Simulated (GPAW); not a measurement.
Set up this calculation in GPAW 26.7.0, as an ASE script.

```yaml
Task: equation of state
Functional: r2SCAN
Potentials_or_basis: GPAW PAW data sets (gpaw-data 1.2.1)
Cutoff: 800 eV
Basis: pw
k_mesh: 9 × 9 × 8
Occupations: fermi-dirac, width 0.05 eV
Spin: collinear spin, ferromagnetic start
Starting_moments: "[3.0, 0.0] μB"
Ranks: 4
Maxiter: 150
Eos_scales: "[0.94, 0.96, 0.98, 1.0, 1.02, 1.04, 1.06]"
```

CrN:

```
Cr N
1.0
     2.67179    0.00000    0.00000
    -1.33589    2.31383    0.00000
     0.00000    0.00000    2.57894
Cr N
1 1
Direct
  0.66667 0.33333 0.50000
  0.33333 0.66667 0.00000
```

The cell comes from a database or a generator and needn't be the stable form of this composition.

These files were run (other wordings do the same):

run.py

```python
from ase import Atoms
from ase.eos import EquationOfState
from ase.io import Trajectory
from ase.units import GPa
from ase.parallel import parprint
from gpaw import GPAW, PW

atoms = Atoms(['Cr', 'N'],
              cell=[[2.6717856673, 0.0, 0.0],
                    [-1.3358928337, 2.3138342614, 0.0],
                    [0.0, 0.0, 2.57894308]],
              scaled_positions=[[0.6666666667, 0.3333333333, 0.5],
                                [0.3333333333, 0.6666666667, 0.0]],
              pbc=True)
atoms.set_initial_magnetic_moments([3.0, 0.0])

traj = Trajectory('eos.traj', 'w')
volumes, energies = [], []
for x in [0.94, 0.96, 0.98, 1.0, 1.02, 1.04, 1.06]:
    a = atoms.copy()
    a.set_cell(atoms.cell * x**(1 / 3), scale_atoms=True)
    calc = GPAW(mode=PW(800),
                xc='MGGA_X_R2SCAN+MGGA_C_R2SCAN',
                kpts={'size': (9, 9, 8), 'gamma': True},
                occupations={'name': 'fermi-dirac', 'width': 0.05},
                nbands=15,
                convergence={'density': 1e-05, 'energy': 1e-05},
                maxiter=150,
                txt=f'eos-{x:.2f}.txt')
    a.calc = calc
    energies.append(a.get_potential_energy(force_consistent=True))
    volumes.append(a.get_volume())
    p = -a.get_stress()[:3].mean() / GPa
    calc.write(f'eos-{x:.2f}.gpw')
    traj.write(a)
    parprint(f'{x:.2f} {volumes[-1]:10.4f} A^3 {energies[-1]:14.6f} eV {p:9.3f} GPa', flush=True)

v0, e0, B = EquationOfState(volumes, energies, eos='birchmurnaghan').fit()
parprint(f'V0 = {v0:.4f} A^3, E0 = {e0:.6f} eV, B0 = {B / GPa:.2f} GPa')
```

Potentials or basis: GPAW PAW data sets (gpaw-data 1.2.1), pw.

Launch:

```sh
$ OMP_NUM_THREADS=1 mpirun -n 4 gpaw python run.py
```

It gave:

The equilibrium volume is 8.05 Å³/atom (rough: see the caveat). The bulk modulus at fixed shape and positions is 361 GPa (rough).

Caveat: the cell was scaled at fixed shape and fractional positions, which overstates the stiffness of a crystal with free parameters, most of all of layers and chains; the PAW data sets were made with another functional, which shifts forces and pressure a little.

Wall time 5.4 min on 4 MPI ranks on Arm Neoverse V1, with other jobs on the host, peak memory 0.51 GiB a rank.
